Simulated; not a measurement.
SnO$_{2}$ (Pnnm), an elastic constant from a strain scan

Computed with DFT LDA, scalar-relativistic, plane waves, PAW. Settings: plane waves to 420 eV, k-mesh 6×6×8 (Γ-centred), Gaussian smearing 0.05 eV. No spin polarisation. Energies are free energies at this smearing, counted from the undisturbed cell; pressure is positive in compression.

Reference structure (relaxed at this level):

```
CELL_PARAMETERS angstrom
4.72127 0.00000 0.00000
0.00000 4.72425 0.00000
0.00000 0.00000 3.19002
ATOMIC_POSITIONS crystal
Sn 0.50000 0.50000 0.50000
Sn 0.00000 0.00000 0.00000
O 0.30557 0.30657 0.00000
O 0.80557 0.19343 0.50000
O 0.19443 0.80657 0.50000
O 0.69443 0.69343 0.00000
```

The cell is strained by ε times the Voigt pattern (1, -1, 0, 0, 0, 0) (xx, yy, zz, yz, xz, xy; engineering shear) with fractional coordinates fixed. The cell holds 6 atoms in V0 = 71.15 Å³. The stress column is τ = (1/V0) dE/dε, got from the stress tensor σ (compression positive) at each point as −det(1 + εP) σ : P(1 + εP)⁻¹, with P the pattern as a tensor.

| ε | ΔE (meV/atom) | τ (GPa) |
| --- | --- | --- |
| -0.0450 | 12.241 | -7.394 |
| -0.0300 | 5.432 | -4.899 |
| -0.0150 | 1.361 | -2.451 |
| 0.0000 | 0.000 | -0.011 |
| 0.0150 | 1.350 | 2.429 |
| 0.0300 | 5.391 | 4.885 |
| 0.0450 | 12.187 | 7.390 |
| 0.0525 | 16.641 | 8.667 |
| 0.0600 | ? | ? |

Task: Which combination of elastic constants does this scan measure, and how large is it?

Result: For small ε, τ = τ0 + Kε with K = pᵀCp, which for this pattern is C11 + C22 − 2 C12 in the Cartesian frame shown. The parabola through τ at ε = -0.0150, 0 and 0.0150 has slope K = 163 GPa at zero. The energies per cell, E = NΔE, of the same two points give K = 2[E(ε₊)/ε₊ − E(ε₋)/ε₋]/[(ε₊ − ε₋)V0] = 163 GPa, in agreement. These are clamped-ion values.

Task: Predict the withheld row at ε = 0.0600 from the harmonic law, and compare.

Result: ΔE = V0(τ0 ε + Kε²/2)/N = 21.621 meV/atom and τ = 9.75 GPa. The calculation gives 21.822 meV/atom and 9.97 GPa, a miss of 0.9 % of the harmonic energy, so the harmonic law still holds here.

Forces appear on the atoms along this scan, and letting them relax would lower the energy and soften the response.

Cost: 10 runs of about 3 core-minutes in all, on Intel Xeon Processor @ 2.50GHz (Skylake/Cascade Lake) (shared hosts).